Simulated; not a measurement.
Input and command of a calculation (plane waves; scalar-relativistic PAW potentials unless the input names others):

```yaml
crystal:
  lattice:
    - [4.0948746066, 0.0, 0.0]
    - [0.0, 4.0948746066, 0.0]
    - [0.0, 0.0, 4.0948746066]
  atoms:
    - { symbol: "Y", position: [0.0, 0.0, 0.0] }
    - { symbol: Pd, position: [0.0, 0.5, 0.5] }
    - { symbol: Pd, position: [0.5, 0.0, 0.5] }
    - { symbol: Pd, position: [0.5, 0.5, 0.0] }
basis:
  ecutwfc: 500
kpoints:
  mp_grid: { grid: [1, 1, 1] }
hamiltonian:
  xc: r2scan
scf:
  occupations: { method: gaussian, width: 0.1 }
  max_iter: 50
output:
  forces: true
  eigenvalues: true
  stress: true
```

```bash
dft run input.yaml --threads 1 --pin off --max-ram 2560MiB --backend cpu --events-out ev --progress --plain --runs-dir out
```

Abridged log:
```
Basis set: ecut = 500 eV, 1743 PW (Γ), exchange–correlation on 120×120×120 points (64 copies of the dense FFT grid, shifted against one another)
Bands: 39, of which v1, the nominal top of the filled ones, is band 33 counted from 1 (32 counted from 0)
Symmetry: 48 space group operations
k-points: 1
SCF iter   1: F=—  HF=-24819.635552 eV  |F-HF|=—  |Δ(HF+E_count)|=         —  Δρ=7.12e-2  dr2=2.42e0  dr2_τ=1.25e-1  ethr=1.77e-3  ⟨swp⟩=7.0  Hψ=144  notcnv=0
SCF iter   2: F=—  HF=-24819.240963 eV  |F-HF|=—  |Δ(HF+E_count)|=   3.95e-1  Δρ=3.30e-2  dr2=1.94e-1  dr2_τ=5.67e-2  ethr=1.77e-3  ⟨swp⟩=2.0  Hψ=69  notcnv=0
SCF iter   3: F=—  HF=-24819.324673 eV  |F-HF|=—  |Δ(HF+E_count)|=   8.37e-2  Δρ=2.02e-2  dr2=2.60e-1  dr2_τ=9.63e-3  ethr=2.98e-4  ⟨swp⟩=1.0  Hψ=39  notcnv=0
SCF iter   4: F=—  HF=-24819.328818 eV  |F-HF|=—  |Δ(HF+E_count)|=   4.14e-3  Δρ=6.56e-3  dr2=3.52e-2  dr2_τ=3.68e-3  ethr=2.98e-4  ⟨swp⟩=2.0  Hψ=59  notcnv=0
SCF iter   5: F=—  HF=-24819.336073 eV  |F-HF|=—  |Δ(HF+E_count)|=   7.25e-3  Δρ=3.09e-3  dr2=9.12e-3  dr2_τ=3.39e-4  ethr=5.41e-5  ⟨swp⟩=3.0  Hψ=64  notcnv=0
SCF iter   6: F=—  HF=-24819.336006 eV  |F-HF|=—  |Δ(HF+E_count)|=   6.67e-5  Δρ=2.55e-4  dr2=3.71e-5  dr2_τ=1.71e-6  ethr=1.40e-5  ⟨swp⟩=2.0  Hψ=60  notcnv=0
SCF iter   7: F=—  HF=-24819.336056 eV  |F-HF|=—  |Δ(HF+E_count)|=   5.05e-5  Δρ=1.67e-4  dr2=1.82e-5  dr2_τ=6.52e-7  ethr=5.70e-8  ⟨swp⟩=2.0  Hψ=66  notcnv=0
SCF iter   8: F=—  HF=-24819.336058 eV  |F-HF|=—  |Δ(HF+E_count)|=   1.20e-6  Δρ=1.96e-5  dr2=2.54e-7  dr2_τ=2.56e-8  ethr=2.80e-8  ⟨swp⟩=3.0  Hψ=71  notcnv=0
SCF iter   9: F=-24819.336058 eV  HF=-24819.336058 eV  |F-HF|=9.31e-10  |Δ(HF+E_count)|=   5.55e-8  Δρ=5.47e-6  dr2=2.02e-8  dr2_τ=8.83e-10  ethr=1.54e-10  ⟨swp⟩=4.0  Hψ=124  notcnv=0
SCF 1 converged in 9 iterations: F = -24819.336058 eV  dr2 = 2.02e-8
SCF converged after 9 iterations
Free energy (F): -24819.336058 eV
Harris-Foulkes:  -24819.336058 eV  (|F-HF|=9.31e-10)
Internal energy: -24819.211968 eV  (E = F + TS)
E sigma→0 (E₀):  -24819.274013 eV
Entropy (-TS):   -0.124090 eV (-31.022 meV/atom)
Fermi energy:    21.180613 eV
--- Forces (eV/Å), atoms counted from 1 ---
  atom   1  Y      0.00000000     0.00000000     0.00000000
  atom   2  Pd     0.00000000     0.00000000     0.00000000
  atom   3  Pd     0.00000000     0.00000000     0.00000000
  atom   4  Pd     0.00000000     0.00000000     0.00000000
--- Stress (GPa, compression-positive) ---
        7.752950       0.000000       0.000000
        0.000000       7.752950       0.000000
        0.000000       0.000000       7.752950
  P = ⅓ Tr σ = 7.7529 GPa (77.529 kbar)
```

Question: Find the fault.

Answer: The fault is one k-point for a small cell (kpoints.mp_grid.grid: [10, 10, 10] → [1, 1, 1], the first being the value of the sound run). Setting it back cures it. The run converged all the same, with an energy at zero smearing 315 meV/atom above the reference's, pressure 7.75 GPa, largest force 0.000 eV/Å, no gap on the mesh, so convergence alone doesn't show that an input is right. A reference run from the same start on usual settings converged with pressure 0.01 GPa, largest force 0.000 eV/Å, no gap on the mesh.

Time: 1.8 s on 1 thread of Arm Neoverse V1, on a shared host, peak memory 0.38 GiB.